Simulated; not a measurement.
In3Bi under changes of volume

One of the cells (28.534 Å³/atom); the others are scaled copies at fixed shape and fractional positions:

```xyz
4
Lattice="4.8508 0.0000 0.0000 0.0000 4.8508 0.0000 0.0000 0.0000 4.8508" Properties=species:S:1:pos:R:3 pbc="T T T"
Bi    0.0000    0.0000    0.0000
In    2.4254    2.4254    0.0000
In    2.4254    0.0000    2.4254
In    0.0000    2.4254    2.4254
```

The cell comes from a database or a generator and needn't be the stable form of this composition.

| Quantity | Value |
| --- | --- |
| Program | unnamed code |
| Functional | PBE |
| Potentials or basis | built-in PAW |
| Cutoff | 420 eV (not typed: the program's choice for these potentials) |
| k mesh | 6 × 6 × 6 |
| Occupations | fermi-dirac, width 0.05 eV |
| Spin | no spin polarisation |

```csv
volume (Å³/atom),energy over the lowest point (meV/atom),pressure (GPa)
26.822,30.24,4.1
27.393,17.43,3.0
27.964,8.35,2.0
28.534,2.65,1.1
29.105,0.00,0.3
29.676,0.09,-0.4
30.247,?,?
```

**Question.** What does the run at 30.247 Å³/atom give?

**Answer.** Energy over the lowest point 2.62 meV/atom; pressure -1.0 GPa.

Worked out: A Birch-Murnaghan fit of order 3 (a polynomial in V^(-2/3)) to the other rows has its minimum at 29.37 Å³/atom with B0 = V·E''(V) = 38 GPa and B' = 4.2. It gives 2.68 meV/atom at 30.247 Å³/atom, against the run's 2.62, and -dE/dV = -1.1 GPa, against -1.0.

Energies are extrapolated to zero smearing.

Cost: 7 timed runs behind this (PBE single point; inputs of 4 atoms) took 1.4 to 2.2 s of wall time each (median 1.7 s), on 2 threads of Intel Xeon Platinum 8581C (Emerald Rapids). Launch command: `dft run input.yaml --threads 2 --pin off --max-ram 5120MiB --backend cpu --events-out ev --progress --plain --runs-dir out`. The hosts were shared with other jobs. The program was a development build.
